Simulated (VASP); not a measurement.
# SrTe (Pm-3m) in VASP: further runs

Runs on SrTe. Level: r2SCAN. Tasks: single point.

Program: VASP 6.6.1. These are calculated values, not measurements. Logs are shortened: lines on timing, memory, paths and dates and some standing lists are left out, and cuts for length are marked.

### 1 Starting point

The structure is cubic, space group Pm-3m (No. 221). The conventional cell has a = 4.088 Å, b = 4.088 Å, c = 4.088 Å, α = 90.00°, β = 90.00°, γ = 90.00°. Sr (site symmetry m-3m) is surrounded by 8 Te at 3.54 Å. Around Te (site symmetry m-3m) lie 8 Sr at 3.54 Å.

The cell comes from a database or a generator and needn't be the stable form of this composition.

### 2 Single point, r2SCAN

POSCAR reads:

```
SrTe
1.0
    4.0879160000      0.0000000000      0.0000000000
    0.0000000000      4.0879160000      0.0000000000
    0.0000000000      0.0000000000      4.0879160000
Sr Te
1 1
Direct
    0.0000000000      0.0000000000      0.0000000000
    0.5000000000      0.5000000000      0.5000000000
```

INCAR.step1 reads:

```
ALGO     = Normal         # electronic algorithm
EDIFF    = 1E-4           # SCF threshold, eV
ENCUT    = 520            # plane-wave cutoff, eV
GGA      = PE             # functional
ISMEAR   = -5             # smearing method
LASPH    = True           # aspherical terms in the spheres
LCHARG   = False          # write CHGCAR
LREAL    = False          # projectors in reciprocal space
LWAVE    = True           # write WAVECAR
NELM     = 100            # most SCF steps
PREC     = Accurate       # precision mode
SIGMA    = 0.01           # smearing width, eV
```

INCAR.step2 reads:

```
ALGO     = Normal         # electronic algorithm
EDIFF    = 1E-6           # SCF threshold, eV
ENCUT    = 520            # plane-wave cutoff, eV
ISIF     = 2              # what is computed and relaxed
ISMEAR   = -1             # smearing method
ISTART   = 1            
LASPH    = True           # aspherical terms in the spheres
LCHARG   = False          # write CHGCAR
LMIXTAU  = True         
LORBIT   = 10             # projections on sites
LREAL    = False          # projectors in reciprocal space
LWAVE    = False          # write WAVECAR
METAGGA  = R2SCAN         # meta-GGA
NELM     = 100            # most SCF steps
PREC     = Accurate       # precision mode
SIGMA    = 0.01           # smearing width, eV
```

KPOINTS reads:

```
k-points
0
Gamma
  6 6 6
```

Potentials or basis: VASP PAW PBE potentials, release 64 (Sr_sv, Te).

Command:

```console
$ cat potpaw_PBE.64/Sr_sv/POTCAR potpaw_PBE.64/Te/POTCAR > POTCAR
$ cp INCAR.step1 INCAR
$ mpirun -np 1 vasp_std > vasp.out
$ cp INCAR.step2 INCAR
$ mpirun -np 1 vasp_std > vasp.out
```

OUTCAR:

```text
EDIFF = 1E-6
   ENCUT = 520
   ISIF = 2
   ISMEAR = -1
   ISTART = 1
   LASPH = True
   LORBIT = 10
   LREAL = False
   METAGGA = R2SCAN
   NELM = 100
   PREC = Accurate

 ion  position               nearest neighbor table
   1  0.000  0.000  0.000-   2 3.54   2 3.54   2 3.54   2 3.54   2 3.54   2 3.54   2 3.54   2 3.54

   2  0.500  0.500  0.500-   1 3.54   1 3.54   1 3.54   1 3.54   1 3.54   1 3.54   1 3.54   1 3.54

  LATTYP: Found a simple cubic cell.
 ALAT       =     4.0879160000

  Lattice vectors:

 A1 = (   4.0879160000,   0.0000000000,   0.0000000000)
 A2 = (   0.0000000000,   4.0879160000,   0.0000000000)
 A3 = (   0.0000000000,   0.0000000000,   4.0879160000)

Analysis of symmetry for initial positions (statically):
=====================================================================
 Subroutine PRICEL returns:
 Original cell was already a primitive cell.

 Routine SETGRP: Setting up the symmetry group for a
 simple cubic supercell.

 Subroutine GETGRP returns: Found 48 space group operations
 (whereof 48 operations were pure point group operations)
 out of a pool of 48 trial point group operations.

The static configuration has the point symmetry O_h .

Analysis of symmetry for dynamics (positions and initial velocities):
=====================================================================
 Subroutine PRICEL returns:
 Original cell was already a primitive cell.

 Routine SETGRP: Setting up the symmetry group for a
 simple cubic supercell.

 Subroutine GETGRP returns: Found 48 space group operations
 (whereof 48 operations were pure point group operations)
 out of a pool of 48 trial point group operations.

The dynamic configuration has the point symmetry O_h .

 Subroutine INISYM returns: Found 48 space group operations
 (whereof 48 operations are pure point group operations),
 and found     1 'primitive' translations

----------------------------------------------------------------------------------------

                                     Primitive cell

  volume of cell :      68.3134

  direct lattice vectors                    reciprocal lattice vectors
     4.087916000  0.000000000  0.000000000     0.244623422  0.000000000  0.000000000
     0.000000000  4.087916000  0.000000000     0.000000000  0.244623422  0.000000000
     0.000000000  0.000000000  4.087916000     0.000000000  0.000000000  0.244623422

  length of vectors
     4.087916000  4.087916000  4.087916000     0.244623422  0.244623422  0.244623422

  position of ions in fractional coordinates (direct lattice)
     0.000000000  0.000000000  0.000000000
     0.500000000  0.500000000  0.500000000

  ion indices of the primitive-cell ions
   primitive index   ion index
                 1           1
                 2           2

----------------------------------------------------------------------------------------

 KPOINTS: k-points

Automatic generation of k-mesh.
 Grid dimensions read from file:
 generate k-points for:    6    6    6

 Generating k-lattice:

  Cartesian coordinates                     Fractional coordinates (reciprocal lattice)
     0.040770570  0.000000000  0.000000000     0.166666667  0.000000000  0.000000000
     0.000000000  0.040770570  0.000000000     0.000000000  0.166666667  0.000000000
     0.000000000  0.000000000  0.040770570     0.000000000  0.000000000  0.166666667

  Length of vectors
     0.040770570  0.040770570  0.040770570

  Shift w.r.t. Gamma in fractional coordinates (k-lattice)
     0.000000000  0.000000000  0.000000000

 Subroutine IBZKPT returns following result:
 ===========================================

 Found     20 irreducible k-points:

 Following reciprocal coordinates:
            Coordinates               Weight
  0.000000  0.000000  0.000000      1.000000
  0.166667  0.000000  0.000000      6.000000
  0.333333  0.000000  0.000000      6.000000
  0.500000  0.000000  0.000000      3.000000
  0.166667  0.166667  0.000000     12.000000
  0.333333  0.166667  0.000000     24.000000
[... 12 lines left out ...]
  0.500000  0.500000  0.333333      6.000000
  0.500000  0.500000  0.500000      1.000000
   k-points           NKPTS =     20   k-points in BZ     NKDIM =     20   number of bands    NBANDS=     12
   number of dos      NEDOS =    301   number of ions     NIONS =      2
   total plane-waves  NPLWV =  27000
   dimension x,y,z NGX =    30 NGY =   30 NGZ =   30
   dimension x,y,z NGXF=    60 NGYF=   60 NGZF=   60
   ions per type =               1   1
   NGX,Y,Z   is equivalent  to a cutoff of  12.20, 12.20, 12.20 a.u.
   NGXF,Y,Z  is equivalent  to a cutoff of  24.40, 24.40, 24.40 a.u.
 SYSTEM =  unknown system
   PREC   = accura    normal or accurate (medium, high low for compatibility)
   ISTART =      1    job   : 0-new  1-cont  2-samecut
   ICHARG =      0    charge: 1-file 2-atom 10-const
   ISPIN  =      1    spin polarized calculation?
   LNONCOLLINEAR =      F non collinear calculations
   LSORBIT =      F    spin-orbit coupling
   LASPH  =      T    aspherical Exc in radial PAW
   ENCUT  =  520.0 eV  38.22 Ry    6.18 a.u.   7.60  7.60  7.60*2*pi/ulx,y,z
   NELM   =    100;   NELMIN=  2; NELMDL=  0     # of ELM steps
   EDIFF  = 0.1E-05   stopping-criterion for ELM
   LREAL  =      F    real-space projection
   EDIFFG = 0.1E-04   stopping-criterion for IOM
   NSW    =      0    number of steps for IOM
   IBRION =     -1    ionic relax: 0-MD 1-quasi-New 2-CG
   NFREE  =      0    steps in history (QN), initial steepest desc. (CG)
   ISIF   =      2    stress and relaxation
   ISYM   =      2    0-nonsym 1-usesym 2-fastsym
   POTIM  = 0.5000    time-step for ionic-motion
   TEBEG  =    0.0;   TEEND  =   0.0 temperature during run
   PSTRESS=    0.0 pullay stress
   NELECT =      16.0000    total number of electrons
   NUPDOWN=      -1.0000    fix difference up-down
   EMIN   =  10.00;   EMAX   =-10.00  energy-range for DOS
   EFERMI =   0.00;   METHOD = LEGACY
   ISMEAR =    -1;   SIGMA  =   0.01  broadening in eV -4-tet -1-fermi 0-gaus
   EFERMI_NEDOS =   21; number of points for ismear=-14 and -15
   IALGO  =     38    algorithm
   IMIX   =      4    mixing-type and parameters
     AMIX     =   0.40;   BMIX     =  1.00
     AMIX_MAG =   1.60;   BMIX_MAG =  1.00
  volume/ion in A,a.u.               =      34.16       230.50
  Fermi-wavevector in a.u.,A,eV,Ry     =   1.009128  1.906975 13.855344  1.018339
  Thomas-Fermi vector in A             =   2.142037
   LORBIT       =     10    0 simple, 1 ext, 2 COOP (PROOUT), +10 PAW based schemes
   METAGGA = R2SCAN    functional components
   LHFCALC =     F    Hartree Fock is set to
   AEXX    =    0.0000 exact exchange contribution
   IVDW    =     0    specifies the selected vdW correction
   LEPSILON=     F    determine dielectric tensor
   LRPA    =     F    only Hartree local field effects (RPA)
 non-spin polarized calculation
  energy-cutoff  :      520.00
  volume of cell :       68.31
 maximum number of plane-waves:      1856
   NGX = 15   NGY = 15   NGZ = 15

 number of electron      16.0000000 magnetization

 Free energy of the ion-electron system (eV)
  ---------------------------------------------------
  ext. energy  EPLUGINS =         0.00000000
  ---------------------------------------------------
  free energy    TOTEN  =       -44.05208122 eV

  energy without entropy =      -44.05208122  energy(sigma->0) =      -44.05208122

 E-fermi :   4.6868     XC(G=0):  -9.3254

 val. band max:        4.3725142761   @ k =   0.5000   0.5000   0.0000
 cond. band min:       5.2745479675   @ k =   0.5000   0.5000   0.0000
 fundamental gap:      0.9020336914
 Fermi energy:         4.6868148050

 k-point     1 :       0.0000    0.0000    0.0000
  band No.  band energies     occupation
      1     -32.9937      2.00000
      2     -14.3006      2.00000
      3     -14.3006      2.00000
      4     -14.3006      2.00000
      5      -7.0157      2.00000
      6       3.6309      2.00000
      7       3.6309      2.00000
      8       3.6309      2.00000
      9       5.6702      0.00000
     10       5.6702      0.00000
     11       6.8490      0.00000
     12       9.4570      0.00000

 k-point     2 :       0.1667    0.0000    0.0000
  band No.  band energies     occupation
      1     -32.9915      2.00000
      2     -14.3493      2.00000
      3     -14.2959      2.00000
      4     -14.2959      2.00000
      5      -6.8593      2.00000
      6       2.2798      2.00000
      7       3.5819      2.00000
      8       3.5819      2.00000
      9       5.8502      0.00000
     10       6.4716      0.00000
     11       8.0096      0.00000
     12       9.5489      0.00000

 k-point     3 :       0.3333    0.0000    0.0000
  band No.  band energies     occupation
      1     -32.9872      2.00000
      2     -14.4442      2.00000
      3     -14.2863      2.00000
      4     -14.2863      2.00000
      5      -6.5109      2.00000
      6       0.7072      2.00000
      7       3.4784      2.00000
      8       3.4784      2.00000
      9       6.3098      0.00000
     10       7.8712      0.00000
     11       9.5983      0.00000
     12       9.7301      0.00000
[... 226 lines left out ...]
 k-point    19 :       0.5000    0.5000    0.3333
  band No.  band energies     occupation
      1     -32.9707      2.00000
      2     -14.4215      2.00000
      3     -14.4215      2.00000
      4     -14.3779      2.00000
      5      -5.7169      2.00000
      6       1.1139      2.00000
      7       1.1139      2.00000
      8       1.6472      2.00000
      9       7.0617      0.00000
     10       8.0290      0.00000
     11       8.0290      0.00000
     12      10.7891      0.00000

 k-point    20 :       0.5000    0.5000    0.5000
  band No.  band energies     occupation
      1     -32.9687      2.00000
      2     -14.4142      2.00000
      3     -14.4142      2.00000
      4     -14.4142      2.00000
      5      -5.5671      2.00000
      6       1.0440      2.00000
      7       1.0440      2.00000
      8       1.0440      2.00000
      9       8.1573      0.00000
     10       8.1573      0.00000
     11       8.1573      0.00000
     12      11.0192      0.00000

------------------------ aborting loop because EDIFF is reached ----------------------------------------

  FORCE on cell =-STRESS in cart. coord.  units (eV):
  Direction    XX          YY          ZZ          XY          YZ          ZX
  --------------------------------------------------------------------------------------
  -------------------------------------------------------------------------------------
  Total       -0.0627941     -0.0627941     -0.0627941     -0.0000000      0.0000000     -0.0000000
  in kB       -1.4727312     -1.4727312     -1.4727312     -0.0000000      0.0000000     -0.0000000
  external PRESSURE =      -1.4727312 kB  Pullay stress =       0.0000000 kB

 VOLUME and BASIS-vectors are now :
 -----------------------------------------------------------------------------
  energy-cutoff  :      520.00
  volume of cell :       68.31
      direct lattice vectors                 reciprocal lattice vectors
     4.087916000  0.000000000  0.000000000     0.244623422  0.000000000  0.000000000
     0.000000000  4.087916000  0.000000000     0.000000000  0.244623422  0.000000000
     0.000000000  0.000000000  4.087916000     0.000000000  0.000000000  0.244623422

 POSITION                                       TOTAL-FORCE (eV/Angst)
 -----------------------------------------------------------------------------------
      0.00000      0.00000      0.00000         0.000000      0.000000      0.000000
      2.04396      2.04396      2.04396         0.000000      0.000000      0.000000
 -----------------------------------------------------------------------------------
    total drift:                               -0.000000     -0.000000     -0.000000

  FREE ENERGIE OF THE ION-ELECTRON SYSTEM (eV)
  ---------------------------------------------------
  free  energy   TOTEN  =       -44.0520812182 eV

  energy  without entropy=      -44.0520812182  energy(sigma->0) =      -44.05208122

 total charge

# of ion       s       p       d       tot
------------------------------------------
    1        2.003   5.852   0.164   8.020
    2        1.348   2.165   0.008   3.521
--------------------------------------------------
tot          3.352   8.017   0.172  11.541
```

Run time: 67 s. Hardware: 1 thread of AMD EPYC 7R43 (Zen 3), shared host; peak memory 0.13 GiB.

What came out:

- Free energy: -44.0521 eV
- Pressure: -0.1 GPa
- Band gap on the k mesh: 0.90 eV, direct
- Valence electrons inside the program's atomic spheres: Sr 8.02; Te 3.52

Caveat: the PAW data sets were made with another functional, which shifts forces and pressure a little; spin-orbit coupling is left out, which moves the levels of the heavy elements.

### 3 Single point, r2SCAN (volume scaled by 1.03)

POSCAR reads:

```
SrTe
1.0
    4.1283930483      0.0000000000      0.0000000000
    0.0000000000      4.1283930483      0.0000000000
    0.0000000000      0.0000000000      4.1283930483
Sr Te
1 1
Direct
    0.0000000000      0.0000000000      0.0000000000
    0.5000000000      0.5000000000      0.5000000000
```

INCAR.step1 reads:

```
PREC = Accurate ; ENCUT = 520
ISMEAR = -1 ; SIGMA = 0.01
LREAL = F ; LASPH = T
NELM = 100 ; NBANDS = 15
GGA = PE ; ALGO = Normal
EDIFF = 1E-4 ; LWAVE = T
LCHARG = F
```

INCAR.step2 reads:

```
PREC = Accurate ; ENCUT = 520
EDIFF = 1E-7 ; ISMEAR = -1
SIGMA = 0.01 ; LREAL = F
LASPH = T ; NELM = 100
ALGO = Normal ; ISIF = 2
LWAVE = F ; LCHARG = T
METAGGA = R2SCAN ; LMIXTAU = T
LELF = T ; LVHAR = T
NBANDS = 15 ; ISTART = 1
```

KPOINTS reads:

```
regular mesh
0
Gamma
  6 6 6
```

Potentials or basis: VASP PAW PBE potentials, release 64 (Sr_sv, Te).

Command:

```console
$ cat potpaw_PBE.64/Sr_sv/POTCAR potpaw_PBE.64/Te/POTCAR > POTCAR
$ cp INCAR.step1 INCAR
$ mpirun -np 1 vasp_std > vasp.out
$ cp INCAR.step2 INCAR
$ mpirun -np 1 vasp_std > vasp.out
```

Run time: 1.7 min. Hardware: 1 thread of AMD EPYC 7R43 (Zen 3), shared host; peak memory 0.15 GiB.

It converged, with:

```yaml
Free_energy: -44.0436 eV
Pressure: -1.2 GPa
Band_gap_on_the_k_mesh: 0.95 eV, direct
```

Levels at points of the mesh, in eV from the valence-band top:
| k point | band 6 | band 7 | band 8 | band 9 | band 10 | band 11 |
| --- | --- | --- | --- | --- | --- | --- |
| (0.00, 0.00, 0.00) | -0.72 | -0.72 | -0.72 | 1.38 | 1.38 | 2.32 |
| (0.50, 0.00, 0.00) | -4.15 | -0.90 | -0.90 | 2.31 | 4.67 | 5.40 |
| (0.50, 0.50, 0.00) | -2.95 | -2.95 | 0.00 | 0.95 | 3.35 | 3.49 |
| (0.50, 0.50, 0.50) | -3.19 | -3.19 | -3.19 | 3.75 | 3.75 | 3.75 |

Caveat: the PAW data sets were made with another functional, which shifts forces and pressure a little; spin-orbit coupling is left out, which moves the levels of the heavy elements. A k mesh can miss the band edges.
